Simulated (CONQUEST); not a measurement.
## TiCl3 under changes of volume

One of the cells (25.902 Å³/atom); the others are scaled copies at fixed shape and fractional positions:

```xyz
16
Lattice="6.1385 0.0000 0.0000 0.0000 6.3500 0.0000 0.0000 0.0000 10.6322" Properties=species:S:1:pos:R:3 pbc="T T T"
Ti    0.0000    0.0000    7.0881
Ti    3.0692    0.0000    1.7720
Ti    0.0000    0.0000    3.5441
Ti    3.0692    0.0000    8.8601
Cl    0.8780    1.4093    5.3161
Cl    3.9473    1.4093    0.0000
Cl    1.0956    1.4093    8.7345
Cl    4.1648    1.4093    3.4185
Cl    1.9736    4.9408    7.2137
Cl    5.0429    4.9408    1.8976
Cl    2.1912    4.9408    0.0000
Cl    5.2604    4.9408    5.3161
Cl    1.0956    1.4093    1.8976
Cl    4.1648    1.4093    7.2137
Cl    1.9736    4.9408    3.4185
Cl    5.0429    4.9408    8.7345
```

The cell comes from a database or a generator and needn't be the stable form of this composition.

| Item | Value |
| --- | --- |
| Program | CONQUEST 1.3 |
| Functional | PBEsol |
| Potentials or basis | PseudoDojo NC PBEsol, DZP, grid of 64 × 72 × 120 points |
| k mesh | 5 × 4 × 3 |
| Occupations | fermi-dirac, width 0.05 eV |
| Spin | no spin polarisation |

```tsv
volume (Å³/atom)	energy over the lowest point (meV/atom)	pressure (GPa)	largest force (eV/Å)
24.348	0.00	0.7	0.467
24.866	0.10	-0.6	0.250
25.384	3.95	-1.7	0.078
25.902	11.26	-2.7	0.160
26.420	21.50	-3.6	0.328
26.938	?	?	?
27.456	49.87	-5.1	0.624
```

**Question.** What does the run at 26.938 Å³/atom give?

**Answer.** Energy over the lowest point 34.53 meV/atom; pressure -4.3 GPa; largest force 0.481 eV/Å.

Worked out: A Birch-Murnaghan fit of order 3 (a polynomial in V^(-2/3)) to the other rows has its minimum at 24.59 Å³/atom with B0 = V·E''(V) = 59 GPa and B' = 4.4 at fixed shape and positions, which overstates the stiffness. It gives 34.49 meV/atom at 26.938 Å³/atom, against the run's 34.53, and -dE/dV = -4.4 GPa, against -4.3.

Energies are extrapolated to zero smearing.

Caveats: this functional lacks dispersion, which binds the layers, so the pressure and a relaxed spacing across them are unreliable; the basis of atomic orbitals isn't converged, which shifts pressures, moduli and gaps.

Time and hardware: 7 timed runs behind this (PBEsol equation of state) needed 2.7 to 3.9 min of wall time each (median 3.2 min), on one thread of AMD EPYC 7R43 (Zen 3). Launch command: `OMP_NUM_THREADS=1 Conquest`. The hosts were shared, so the times are rough.
